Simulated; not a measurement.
A (101) slab of WO₂ (P4_2/mnm (No. 136)), 15 planes, outer planes O (top) and O (bottom), with 30 atoms (W10O20) in a surface cell of A = 27.891 Å², as cut from the bulk:

```
CELL_PARAMETERS angstrom
4.95516 0.00000 0.00000
0.00000 5.62859 0.00000
0.00000 0.00000 25.71885
ATOMIC_POSITIONS crystal
O 0.21968 0.05777 0.29161
O 0.28032 0.55777 0.29161
W 0.00000 0.77503 0.31723
W 0.50000 0.27503 0.31723
O 0.71968 0.99228 0.34285
O 0.78032 0.49228 0.34285
O 0.21968 0.83280 0.38300
O 0.28032 0.33280 0.38300
W 0.00000 0.55005 0.40862
W 0.50000 0.05005 0.40862
O 0.71968 0.76731 0.43423
O 0.78032 0.26731 0.43423
O 0.21968 0.60783 0.47438
O 0.28032 0.10783 0.47438
W 0.00000 0.32508 0.50000
W 0.50000 0.82508 0.50000
O 0.71968 0.54233 0.52562
O 0.78032 0.04233 0.52562
O 0.21968 0.38286 0.56577
O 0.28032 0.88286 0.56577
W 0.00000 0.10011 0.59138
W 0.50000 0.60011 0.59138
O 0.71968 0.31736 0.61700
O 0.78032 0.81736 0.61700
O 0.21968 0.15788 0.65715
O 0.28032 0.65788 0.65715
W 0.00000 0.87514 0.68277
W 0.50000 0.37514 0.68277
O 0.71968 0.09239 0.70839
O 0.78032 0.59239 0.70839
```

Method: DFT PBEsol, scalar-relativistic, plane waves, PAW. Plane waves to 420 eV, a k mesh through Γ of 7×6×1 on the computed 30-atom cell and Gaussian smearing (0.10 eV); no spin polarisation. The cell repeats along c with a dipole correction in the vacuum.

Against the same 30 atoms in the bulk, the slab as cut lies 7.366 eV higher and the relaxed slab 5.484 eV higher.

Question: Work out the surface energy before and after relaxation.

Answer: The slab has two faces, so γ = (E_slab − N·E_bulk)/(2A), the mean of both. As cut: 7.366/(2 × 27.891) = 0.1320 eV/Å², and 1 eV/Å² = 16.02 J/m², so γ = 2.12 J/m². Relaxed: 5.484/(2 × 27.891) = 0.0983 eV/Å² = 1.57 J/m². Relaxation recovers 26 % of the cost of cutting.

Question: What is the ideal work of this cut, per area?

Answer: Griffith's ideal work is 2γ: 4.23 J/m² if the new faces stay rigid, 3.15 J/m² if they relax. Other cuts parallel to this plane can cost less. One thickness was run, 15 planes, so γ can still shift with it.

Spin polarisation was left out, and a magnetic state may lie lower.

Relaxation lowers the mean surface energy from 2.12 to 1.57 J/m², so most of the cleavage cost remains after the atoms have moved. The cut is stoichiometric and leaves outer W atoms short of one oxygen neighbour and outer O atoms bound to two metals instead of three. Relaxation can strengthen the remaining W–O bonds but cannot replace the lost ones. The plane also cuts the metal chains along the rutile c axis, so lost W–W d bonding probably adds to the cost.

Those chains also complicate the reading of the energy gain. WO₂ is known as a monoclinic, distorted rutile in which W atoms pair along the chains, whereas the tetragonal bulk reference has them evenly spaced. Because the chains run through successive W layers, the slab may gain energy by partial pairing that this reference excludes. The 26 % recovered may therefore contain some release of a bulk instability besides true surface relaxation, and the relaxed value should not be carried over directly to the monoclinic phase.

Wall times, where recorded: PBEsol cell relaxation (6 atoms), 6.4 s; PBEsol single point (2 runs, 6 to 30 atoms), 1.4 s to 2.3 min each; PBEsol relaxation (30 atoms), 11 min. They ran on 4 threads of AMD EPYC 9R45 (Zen 5) or Intel Xeon at 2.5 GHz (Skylake/Cascade Lake). Launch command: `dft run input.yaml --threads 4 --pin off --max-ram 10240MiB --backend cpu --events-out ev --progress --plain --runs-dir out`. Each time covers all that its run computed. The hosts were shared with other jobs. The program was a development build.
